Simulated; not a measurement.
Crystal: CrB2.

```
Cr B
1.0
     2.97000    0.00000    0.00000
    -1.48500    2.57210    0.00000
     0.00000    0.00000    3.07000
Cr B
1 2
Direct
  0.00000 0.00000 0.00000
  0.66667 0.33333 0.50000
  0.33333 0.66667 0.50000
```

Base run:

```yaml
Program: an electronic-structure code
Functional: PBEsol
Potentials_or_basis: all-electron LAPW, scalar-relativistic
Cutoff: 295 eV (chosen from the basis error)
Basis_error_allowed: 0.002 eV/atom
k_mesh: 10 × 10 × 9
Occupations: fermi-dirac, width 0.05 eV
Spin: collinear spin, ferromagnetic start
Starting_moments: "[3.0, 0.0, 0.0] μB"
```

Its results: band gap on the k mesh none (metal or under the smearing width); pressure -11.4 GPa; net moment 1.15 μB per cell; site moments Cr +1.15; B -0.01 μB.

Q: The run is repeated on the same cell with these changes: hubbard terms from none to Cr d U = 6 eV. What comes out?

A: Band gap on the k mesh none (metal or under the smearing width); pressure 25.1 GPa; net moment 2.99 μB per cell; site moments Cr +3.21; B -0.14 μB.

Caveats: a cell with one magnetic atom can't hold antiferromagnetic order, which such compounds often take; the magnetic state may not be the lowest (some runs); U is the effective U less J, on atomic orbitals that reach past the spheres (some runs); the U is typed as a test and isn't derived for this compound (some runs).

Timing: of two timed runs behind this (inputs of 3 atoms), the shorter took 6.6 s of wall time and the longer 80 s, on 4 threads of AMD EPYC 7R43 (Zen 3). Launch command: `dft run input.yaml --threads 4 --pin off --max-ram 12288MiB --backend cpu --events-out ev --progress --plain --runs-dir out`. The hosts were shared, so the times are rough. The program was a development build.
